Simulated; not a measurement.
# Which of these structures of CsCl lies lowest?

All numbers below come from DFT, r2SCAN, all-electron LAPW, scalar-relativistic.

Each cell is taken as listed (from a database or a relaxation; residual pressures are under 0.6 GPa and forces under 0.08 eV/Å), on meshes of about 0.2 Å⁻¹ spacing; energies are extrapolated to zero smearing, with no zero-point or thermal terms. Other structures, the observed one among them, may be missing from this set and lie lower. No run is spin-polarised.

Spin–orbit coupling is left out, though it moves levels of the heavy atoms by tenths of an eV or more.

**Question.** Order the structures by energy per atom, lowest first, and give the differences.
A.
```cif
data_structure
_symmetry_space_group_name_H-M 'Fm-3m'
_symmetry_Int_Tables_number 225
_cell_length_a 7.0200
_cell_length_b 7.0200
_cell_length_c 7.0200
_cell_angle_alpha 90.000
_cell_angle_beta 90.000
_cell_angle_gamma 90.000
_cell_volume 345.95
loop_
_atom_site_label
_atom_site_type_symbol
_atom_site_symmetry_multiplicity
_atom_site_Wyckoff_symbol
_atom_site_fract_x
_atom_site_fract_y
_atom_site_fract_z
_atom_site_occupancy
Cs1 Cs 4 a 0.00000 0.00000 0.00000 1
Cl1 Cl 4 b 0.50000 0.00000 0.00000 1
```
(COD 9008620, reported; 8×8×8 mesh on the primitive cell, smearing 0.02 eV, P = -0.1 GPa)
B.
Space group F-43m (No. 216). a = 7.820 Å, b = 7.820 Å, c = 7.820 Å, α = 90.00°, β = 90.00°, γ = 90.00°
| atom | site | symmetry | x | y | z |
| --- | --- | --- | --- | --- | --- |
| Cs | 4a | -43m | 0.0000 | 0.0000 | 0.0000 |
| Cl | 4d | -43m | 0.2500 | 0.2500 | 0.7500 |
(zincblende type, relaxed by us; 10×10×10 mesh on the primitive cell, smearing 0.03 eV, P = -0.1 GPa)

**Answer.** A (0 meV/atom), B (126 meV/atom).

Time and hardware: of two timed runs behind this (inputs of 2 atoms), the shorter took 8.6 s of wall time and the longer 20 s, on one thread of Arm Neoverse V2 (where recorded). Launch command of the longer: `dft run input.yaml --threads 1 --pin off --max-ram 2048MiB --backend cpu --events-out ev --progress --plain --runs-dir out`. Some hosts were shared with other jobs. The program was a development build.
